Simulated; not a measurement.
P2W:

```
W P
1.0
     1.58245   -5.57995    0.00000
     1.58245    5.57995    0.00000
     0.00000    0.00000    4.97320
W P
2 4
Direct
  0.09314 0.90686 0.50000
  0.90686 0.09314 0.00000
  0.29800 0.70200 0.30030
  0.70200 0.29800 0.80030
  0.42990 0.57010 0.61670
  0.57010 0.42990 0.11670
```

```yaml
Program: an electronic-structure code
Task: relaxation of cell and atoms
Functional: PBE
Potentials_or_basis: built-in PAW
Cutoff: "420 eV (not typed: the program's choice for these potentials)"
k_mesh: 9 × 9 × 6
Occupations: fermi-dirac, width 0.05 eV
Spin: no spin polarisation
```

At the start: volume 14.64 Å³/atom.

Q: Where does the relaxation end?

A: It ends after 6 steps and the volume is 14.90 Å³/atom (+1.8 %); space group Cmc2_1 (No. 36, to 0.05 Å).

The path:
```csv
step,energy change (eV),largest force (eV/Å),volume (Å³)
1,0.0000,0.1319,87.83
2,-0.0107,0.1630,90.14
3,-0.0174,0.0662,89.45
4,-0.0177,0.0260,89.38
5,-0.0177,0.0045,89.41
6,-0.0182,0.0045,89.41
```

Final structure:
```xyz
6
Lattice="1.5943 -5.6085 0.0000 1.5943 5.6085 0.0000 0.0000 0.0000 4.9997" Properties=species:S:1:pos:R:3 pbc="T T T"
W     1.5943    4.5610    2.4993
W     1.5943   -4.5610   -0.0006
P     1.5943    2.2647    1.4991
P     1.5943   -2.2647    3.9990
P     1.5943    0.7816    3.0863
P     1.5943   -0.7816    0.5864
```

Caveat: the plane-wave basis is chosen anew once the cell has moved, so the energies of steps on either side of that aren't comparable.

The PBE cell relaxation behind this (6 atoms in its input) needed 1.9 min (wall time) on 2 threads of AMD EPYC 7R43 (Zen 3), with a peak memory of 0.55 GiB. Command: `dft run input.yaml --threads 2 --pin off --max-ram 5632MiB --backend cpu --events-out ev --progress --plain --runs-dir out`. The host was shared with other jobs. The program was a development build.
